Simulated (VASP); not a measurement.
**LiHF$_{2}$ (database structure), r²SCAN single-point calculation: the unnamed code's output and VASP's**

```cif
data_structure
_symmetry_space_group_name_H-M 'P 1'
_symmetry_Int_Tables_number 1
_cell_length_a 4.6820
_cell_length_b 4.6820
_cell_length_c 4.6820
_cell_angle_alpha 36.538
_cell_angle_beta 36.538
_cell_angle_gamma 36.538
_cell_volume 32.57
loop_
_atom_site_label
_atom_site_type_symbol
_atom_site_fract_x
_atom_site_fract_y
_atom_site_fract_z
_atom_site_occupancy
Li1 Li 0.00000 0.00000 0.00000 1
H1 H 0.50000 0.50000 0.50000 1
F1 F 0.41340 0.41340 0.41340 1
F2 F 0.58660 0.58660 0.58660 1
```

The unnamed code printed

```
SCF 1 converged in 6 iterations: F = -1844.624952 eV  dr2 = 2.71e-8
  greatest PAW one-centre occupation: 0.999 electrons in one spin orbital (limit 2), on the Li atom at site 0 (counted from 0), in its partial waves of l = 0
NSCF: frozen V_eff on 9 k-points
SCF converged after 6 iterations
Free energy (F): -1844.624952 eV
Harris-Foulkes:  -1844.624952 eV  (|F-HF|=1.74e-8)
Internal energy: -1844.624952 eV  (E = F + TS)
E sigma→0 (E₀):  -1844.624952 eV
Fermi energy:    -1.433029 eV
--- Per-component energies (eV) ---
  E_band       = -214.898443
  E_kinetic    = 453.601374
  E_local      = -1357.223003  (includes V_loc(G=0)·N_el)
  E_nonlocal   = 114.141953
  E_hartree    = 486.667150
  E_xc         = -178.705919
  E_vxc        = -261.963506  (∫ρ·V_xc dr)
  E_paw        = -428.924603  (= ΣΔE_a)
  E_vpaw       = -156.067544  (= ΣTr[D̂ρ^β])
  E_aug_tail   = 0.001734  (compensation charges beyond the density's cutoff)
  E_vtau       = 19.278381  (kinetic-family band-sum trace: ∫τ·v_τ [+ j·A + Jᵃ·Aᵃ] dr)
  E_ewald      = -934.120856
  E_core_change = -0.062783  (= ΣΔE_core)
  E_smearing   = -0.000000  (= −TS)
  E_closure    = 0.000000  (closes the sum)
  Σ components = -1844.624952   (vs F -1844.624952, Δ=0.00e0)
--- Forces (eV/Å), atoms counted from 1 ---
  atom   1  Li    -0.00000000     0.00000000     0.00000000
  atom   2  H      0.00000000    -0.00000000     0.00000000
  atom   3  F      0.00000000     0.00000000     0.02513804
  atom   4  F      0.00000000    -0.00000000    -0.02513804
  max |Σ_I F_I| component: 3.47e-18 eV/Å
--- Stress (GPa, compression-positive) ---
        0.897539       0.000000       0.000000
        0.000000       0.897539      -0.000000
        0.000000      -0.000000       0.568041
  P = ⅓ Tr σ = 0.7877 GPa (7.877 kbar)
--- Band table (eV; the first three rows and the last of 116) ---
  k-point 0: bands = ["-42.8918", "-23.6959", "-22.2163", "-7.2856", "-1.8474", "-1.8474", "-1.6422", "-1.6422", "-1.6243", "7.8021", "12.8950", "16.9783", "18.4170", "20.4325"]
  k-point 1: bands = ["-42.8890", "-23.6668", "-22.2026", "-7.2366", "-2.1130", "-1.8849", "-1.8084", "-1.6797", "-1.5916", "8.1169", "13.2257", "16.8483", "18.2893", "20.2365"]
  k-point 2: bands = ["-42.8815", "-23.5889", "-22.1674", "-7.1074", "-2.7028", "-2.1344", "-1.9777", "-1.7811", "-1.6557", "8.9222", "14.0865", "16.3657", "18.0668", "19.3330"]
  k-point 115: bands = ["-42.8916", "-23.4500", "-22.5486", "-6.1741", "-3.1652", "-2.0431", "-2.0431", "-1.4330", "-1.4330", "8.7684", "12.1756", "15.8924", "19.9793", "19.9793"]
```

Each program uses its own PAW datasets. VASP's cell holds 18 valence electrons and the unnamed code's 18. The unnamed code's stress includes a Pulay correction; VASP's doesn't.

Q: What does VASP give for the same cell and level of theory?

A: gap between bands v and c 9.27 eV; least direct gap 9.48 eV; pressure 0.4 GPa; largest force 0.07 eV/Å.

From OUTCAR

```
k-points           NKPTS =    116   k-points in BZ     NKDIM =    116   number of bands    NBANDS=     17

   NELECT =      18.0000    total number of electrons

   dimension x,y,z NGX =    36 NGY =   36 NGZ =   36
   dimension x,y,z NGXF=    72 NGYF=   72 NGZF=   72

  energy-cutoff  :      520.00
  volume of cell :       32.57
      direct lattice vectors                 reciprocal lattice vectors
     1.467701147  0.847377652  4.364458695     0.340668808  0.196685228  0.076374496
    -1.467701147  0.847377652  4.364458695    -0.340668808  0.196685228  0.076374496
     0.000000000 -1.694755305  4.364458695     0.000000000 -0.393370456  0.076374496

 k-points in reciprocal lattice and weights: KPOINTS created by Atomic Simulation Env
   0.00000000  0.00000000  0.00000000       0.001
   0.10000000  0.00000000  0.00000000       0.006
   0.20000000  0.00000000  0.00000000       0.006
   0.30000000  0.00000000  0.00000000       0.006
   0.40000000  0.00000000  0.00000000       0.006
   0.50000000  0.00000000  0.00000000       0.003
   0.10000000  0.10000000  0.00000000       0.006
   0.20000000  0.10000000 -0.00000000       0.012
   ...

 E-fermi :  -3.1721

 k-point     1 :       0.0000    0.0000    0.0000
  band No.  band energies     occupation
      1     -44.8803      2.00000
      2     -25.5563      2.00000
      3     -24.0713      2.00000
      4      -9.1237      2.00000
      5      -3.6935      2.00000
      6      -3.6935      2.00000
      7      -3.4871      2.00000
      8      -3.4871      2.00000
      9      -3.4818      2.00000
     10       5.9950      0.00000
     11      11.0359      0.00000
     12      15.2703      0.00000
     13      16.4671      0.00000
     14      18.7738      0.00000
     15      18.7738      0.00000
     16      22.0462      0.00000
     17      22.0462      0.00000

 k-point     2 :       0.1000    0.0000    0.0000
  band No.  band energies     occupation
      1     -44.8776      2.00000
      2     -25.5281      2.00000
      3     -24.0577      2.00000
      4      -9.0762      2.00000
      5      -3.9576      2.00000
      6      -3.7312      2.00000
      7      -3.6561      2.00000
      8      -3.5250      2.00000
      9      -3.4470      2.00000
     10       6.3030      0.00000
     11      11.3716      0.00000
     12      15.1165      0.00000
     13      16.3579      0.00000
     14      18.5661      0.00000
     15      18.7376      0.00000
     16      19.8648      0.00000
     17      22.0778      0.00000

 k-point     3 :       0.2000    0.0000    0.0000
  band No.  band energies     occupation
      1     -44.8701      2.00000
      2     -25.4512      2.00000
      3     -24.0213      2.00000
      4      -8.9506      2.00000
      5      -4.5435      2.00000
      6      -3.9816      2.00000
      7      -3.8245      2.00000
      8      -3.6271      2.00000
      9      -3.5139      2.00000
     10       7.0918      0.00000
     11      12.2483      0.00000
     12      14.5601      0.00000
     13      16.2096      0.00000
     14      17.4757      0.00000
     15      18.3361      0.00000
     16      18.6515      0.00000
     17      22.0531      0.00000

 k-point     4 :       0.3000    0.0000    0.0000
  band No.  band energies     occupation
      1     -44.8609      2.00000
      2     -25.3526      2.00000
      3     -23.9777      2.00000
      4      -8.7954      2.00000
      5      -5.1623      2.00000
      6      -4.3738      2.00000
      7      -3.9289      2.00000
      8      -3.7594      2.00000
      9      -3.6094      2.00000
     10       8.0912      0.00000
     11      13.0449      0.00000
     12      13.8208      0.00000
     13      16.0076      0.00000
     14      16.6439      0.00000
     15      17.5890      0.00000
     16      18.5498      0.00000
     17      21.8833      0.00000

 k-point     5 :       0.4000    0.0000    0.0000
  band No.  band energies     occupation
      1     -44.8535      2.00000
      2     -25.2696      2.00000
      3     -23.9430      2.00000
      4      -8.6719      2.00000
      5      -5.6125      2.00000
      6      -4.6657      2.00000
      7      -4.0014      2.00000
      8      -3.8745      2.00000
      9      -3.6959      2.00000
     10       9.0605      0.00000
     11      12.1525      0.00000
     12      14.3241      0.00000
     13      16.0790      0.00000
     14      16.4859      0.00000
     15      17.1146      0.00000
     16      18.4751      0.00000
     17      20.4874      0.00000

 ...

  Total        0.0113799      0.0113799      0.2075676     -0.0000000     -0.0000000     -0.0000000
  in kB        0.5598256      0.5598256     10.2111309     -0.0000000     -0.0000000     -0.0000000
  external PRESSURE =       3.7769274 kB  Pullay stress =       0.0000000 kB

 POSITION                                       TOTAL-FORCE (eV/Angst)
 -----------------------------------------------------------------------------------
      0.00000      0.00000      0.00000        -0.000000     -0.000000      0.000000
      0.00000     -0.00000      6.54669         0.000000      0.000000      0.000000
      0.00000     -0.00000      5.41279         0.000000      0.000000     -0.071657
      0.00000     -0.00000      7.68058         0.000000     -0.000000      0.071657
 -----------------------------------------------------------------------------------
    total drift:                               -0.000000      0.000000      0.000000

  FREE ENERGIE OF THE ION-ELECTRON SYSTEM (eV)
  ---------------------------------------------------
  free  energy   TOTEN  =       -21.9324489074 eV

  energy  without entropy=      -21.9324489074  energy(sigma->0) =      -21.93244891
```

Timing: the r2SCAN single point behind this (4 atoms in its input) needed 5.7 min of wall time on one MPI rank of Intel Xeon Platinum 8488C. Launch command: `mpirun -np 1 vasp_std`. The host was shared with other jobs.
